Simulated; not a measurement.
## V3Pt under changes of volume

One of the cells (15.036 Å³/atom); the others are scaled copies at fixed shape and fractional positions:

```
Pt V
1.0
     3.91800    0.00000    0.00000
     0.00000    3.91800    0.00000
     0.00000    0.00000    3.91800
Pt V
1 3
Direct
  0.00000 0.00000 0.00000
  0.50000 0.50000 0.00000
  0.50000 0.00000 0.50000
  0.00000 0.50000 0.50000
```

- Program: an electronic-structure code
- Functional: PBE
- Potentials or basis: built-in PAW
- Cutoff: 420 eV (not typed: the program's choice for these potentials)
- k mesh: 7 × 7 × 7
- Occupations: fermi-dirac, width 0.05 eV
- Spin: collinear spin, ferromagnetic start
- Starting moments: [0.0, 2.0, 2.0, 2.0] μB

```tsv
volume (Å³/atom)	energy over the lowest point (meV/atom)	pressure (GPa)	moment (μB per cell)
14.134	0.00	-1.3	0.37
14.435	5.95	-5.3	0.72
14.735	18.98	-8.8	0.93
15.036	?	?	?
15.337	63.45	-14.8	1.22
15.637	93.57	-17.4	1.33
15.938	128.21	-19.6	1.43
```

**Question.** What does the run at 15.036 Å³/atom give?

**Answer.** Energy over the lowest point 38.38 meV/atom; pressure -12.0 GPa; moment 1.09 μB per cell.

Worked out: A Birch-Murnaghan fit of order 3 (a polynomial in V^(-2/3)) to the other rows has its minimum at 14.06 Å³/atom, just outside them, with B0 = V·E''(V) = 204 GPa and B' = 4.3. It gives 38.38 meV/atom at 15.036 Å³/atom, against the run's 38.38, and -dE/dV = -11.9 GPa, against -12.0. A parabola through the other rows of the moment, of slope 0.557 μB per Å³/atom there, gives 1.10 μB, against the run's 1.09.

Energies are extrapolated to zero smearing.

Caveats: the starting moments weren't kept (some runs).

Run times: 7 timed runs behind this (PBE single point; inputs of 4 atoms) took 5.8 to 13 s of wall time each (median 6.9 s), on 2 threads of Intel Xeon at 2.7 GHz. Launch command: `dft run input.yaml --threads 2 --pin off --max-ram 5120MiB --backend cpu --events-out ev --progress --plain --runs-dir out`. The hosts were shared, so the times are rough. The program was a development build.
